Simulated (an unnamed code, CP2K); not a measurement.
**The equilibrium volume of LaBi**

**What was measured.** The equilibrium volume of LaBi (Fm-3m) is reported as 35.61 Å³/atom (arxiv:1604.08945). The runs below try to reproduce it.

It takes space group Fm-3m (No. 225, cubic). The conventional cell has a = 6.565 Å, b = 6.565 Å, c = 6.565 Å, α = 90.00°, β = 90.00°, γ = 90.00°. Bi (site symmetry m-3m) is surrounded by 6 La at 3.28 Å. Around La (site symmetry m-3m) lie 6 Bi at 3.28 Å.

```tsv
rung	level	program and potentials	cutoff (eV)	k mesh	smearing	task	spin	core time	chip	equilibrium volume (Å³/atom)	miss	notes
GGA	PBEsol	unnamed code, all-electron LAPW, scalar-relativistic	-	7 × 7 × 7	fermi-dirac 0.05	relaxation of cell and atoms	off	12 s	Intel Xeon 6975P-C Granite Rapids	35.27	-1.0 %	-
LDA	LDA	unnamed code, all-electron LAPW, scalar-relativistic	-	5 × 5 × 5	fermi-dirac 0.05	relaxation of cell and atoms	off	17 s	Arm Neoverse V1	34.43	-3.3 %	coarse mesh
GGA + dispersion	PBEsol+D4	unnamed code, all-electron LAPW, scalar-relativistic	-	7 × 7 × 7	fermi-dirac 0.05	relaxation of cell and atoms	off	18 s	Arm Neoverse V2	34.61	-2.8 %	-
GGA + dispersion	BLYP+D3(BJ)	unnamed code, all-electron LAPW, scalar-relativistic	-	7 × 7 × 7	fermi-dirac 0.05	relaxation of cell and atoms	off	23 s	Arm Neoverse V1	35.55	-0.2 %	-
GGA + dispersion	BLYP+D4	unnamed code, all-electron LAPW, scalar-relativistic	-	7 × 7 × 7	fermi-dirac 0.05	relaxation of cell and atoms	off	35 s	Arm Neoverse V1	36.73	+3.1 %	-
GGA	BLYP	unnamed code, all-electron LAPW, scalar-relativistic	-	7 × 7 × 7	fermi-dirac 0.05	relaxation of cell and atoms	off	37 s	Arm Neoverse V1	39.17	+10.0 %	-
LDA	LDA	unnamed code, all-electron LAPW, scalar-relativistic	-	7 × 7 × 7	fermi-dirac 0.05	equation of state	off	50 s	Arm Neoverse V2	34.39	-3.4 %	-
LDA	LDA	unnamed code, all-electron LAPW, relativistic spinors	-	5 × 5 × 5	fermi-dirac 0.05	relaxation of cell and atoms	SOC, no magnetisation	3 min	Arm Neoverse V1	34.17	-4.0 %	coarse mesh
LDA	LDA	CP2K, GTH_POTENTIALS Bi GTH-PADE-q5, La GTH-PADE-q11; TZVP-MOLOPT-PBE-GTH, TZVP-MOLOPT-SR-GTH basis	-	7 × 7 × 7	fermi-dirac 0.05	equation of state	off	-	Arm Neoverse V2	34.42	-3.3 %	atomic basis
meta-GGA	r2SCAN	CP2K, POTENTIAL_UZH Bi GTH-SCAN-q5, La GTH-SCAN-q11; TZVP-MOLOPT-SCAN-GTH, TZVP-MOLOPT-SR-GTH basis	-	7 × 7 × 7	fermi-dirac 0.01	equation of state	off	-	Arm Neoverse V2	36.95	+3.8 %	atomic basis
```

Times are single runs on shared hosts and different chips, so they are rough; meshes, cutoffs and the tasks' sizes weigh on the time. Smearing widths are in eV. For a metal such meshes aren't converged. Meshes differ between rows, which moves values too. Meshes are those of the run's cell of 2 atoms unless a note names another. Relaxations start from the cell shown or near it and stop with a little pressure left. The cell shown, of 35.37 Å³ an atom, is the runs' start and not the measured value. Misses use the values as printed. Runs on faulty files, with rough fits or with known faults for this quantity aren't shown. PBE isn't shown for this crystal.

By rung: LDA 34.39; GGA 35.27 to 39.17; GGA + dispersion 34.61 to 36.73; LDA on coarse meshes 34.17 to 34.43; LDA in atomic bases 34.42; meta-GGA in atomic bases 36.95 (Å³/atom). Measured: 35.61 Å³/atom (arxiv:1604.08945). Closest, coarse meshes and atomic bases left aside, is BLYP+D3(BJ) (-0.2 %). The runs are for a static lattice, while measurements hold temperature and zero-point motion.
